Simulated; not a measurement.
Cu3Pd, 4 atoms in the cell. Symmetry: P4/mmm, No. 123, tetragonal system. The conventional cell has a = 3.697 Å, b = 3.697 Å, c = 3.659 Å, α = 90.00°, β = 90.00°, γ = 90.00°. Around Pd (site symmetry 4/mmm) lie 12 Cu at 2.60 to 2.61 Å. Around Cu (site symmetry 4/mmm) lie 8 Cu at 2.60 Å and 4 Pd at 2.61 Å. Around Cu (site symmetry mmm) lie 4 Pd at 2.60 Å and 8 Cu at 2.60 to 2.61 Å. 

```yaml
Program: an electronic-structure code
Task: single point
Functional: PBEsol
Potentials_or_basis: built-in PAW
Cutoff: "420 eV (not typed: the program's choice for these potentials)"
k_mesh: 7 × 7 × 7
Occupations: fermi-dirac, width 0.05 eV
Spin: no spin polarisation
```

Potentials or basis: built-in PAW.

The run is started by

```console
$ dft run input.yaml --threads 2 --pin off --max-ram 5632MiB --backend cpu --events-out ev --progress --plain --runs-dir out
```

Hardware: 2 threads of AMD EPYC 7R13 Processor (Zen 3), with other jobs on the host.

**Question.** How long does it take, and how much memory?

**Answer.** Wall time 2.7 s on 2 threads of AMD EPYC 7R13 Processor (Zen 3) (shared host), peak memory 0.42 GiB. Counts: scf iterations 8, plane waves 981, k points 40, bands 45.
